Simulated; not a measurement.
All numbers below come from DFT PBE, scalar-relativistic, plane waves, PAW. All cells share a 420 eV cutoff and Γ-centred k meshes spaced at most about 0.3 Å⁻¹ (about 0.25 or finer for metals, 2π included). Spin is collinear in cells that carry moments; the others ran without spin or lost their moments.

These are static total energies at zero pressure.

Compare these two cells of Ti₂Cd, each relaxed at this level.

A. (no moments)

Space group R-3m:H (No. 166). a = 3.002 Å, b = 3.002 Å, c = 21.627 Å, α = 90.00°, β = 90.00°, γ = 120.00°
```tsv
atom	site	symmetry	x	y	z
Ti	6c	3m	0.0000	0.0000	0.7167
Cd	3b	-3m	0.6667	0.3333	0.8333
```

B. (parallel moments up to 0.8 μB)

Space group P4/mmm (No. 123). a = 2.910 Å, b = 2.910 Å, c = 13.057 Å, α = 90.00°, β = 90.00°, γ = 90.00°
```
atom  site  symmetry       x       y       z
  Ti    2g       4mm  0.0000  0.0000  0.8469
  Ti    1c     4/mmm  0.5000  0.5000  0.0000
  Cd    2h       4mm  0.5000  0.5000  0.3301
  Ti    1b     4/mmm  0.0000  0.0000  0.5000
```

**Question.** Which form is favoured at zero pressure, and by what margin per atom?

**Answer.** B is lower, by 21 meV/atom. A has space group R-3m (No. 166), 18.8 Å³/atom and no gap on its mesh; B has Ti and Cd ordered on fcc sites, space group P4/mmm (No. 123), 18.4 Å³/atom and no gap. Their magnetic states differ too, which can make part of the margin. In A, Ti is surrounded by 3 Ti at 2.77 Å, 6 Ti at 3.00 Å and 3 Cd at 3.06 Å; around Cd lie 6 Cd at 3.00 Å and 6 Ti at 3.06 Å. In B, Ti on a site of symmetry 4mm is surrounded by 8 Ti at 2.87–2.91 Å and 4 Cd at 3.09 Å; around Ti on a site of symmetry 4/mmm lie 12 Ti at 2.87–2.91 Å; Cd is surrounded by 4 Cd at 2.91 Å and 8 Ti at 3.03–3.09 Å; 1 more site not described. Both come from invented guesses. The lowest form computed isn't among them: it has Ti and Cd ordered on fcc sites, space group I4/mmm (No. 139), 18.5 Å³/atom, is reached from a cell as deposited in COD and lies 59 meV/atom below the best shown.

For metals, differences of a few meV/atom aren't resolved. Another magnetic order may lie lower. Cells relaxed within their symmetry can be saddle points. Some candidate types were left out of the draw beforehand, so a known form may be missing.
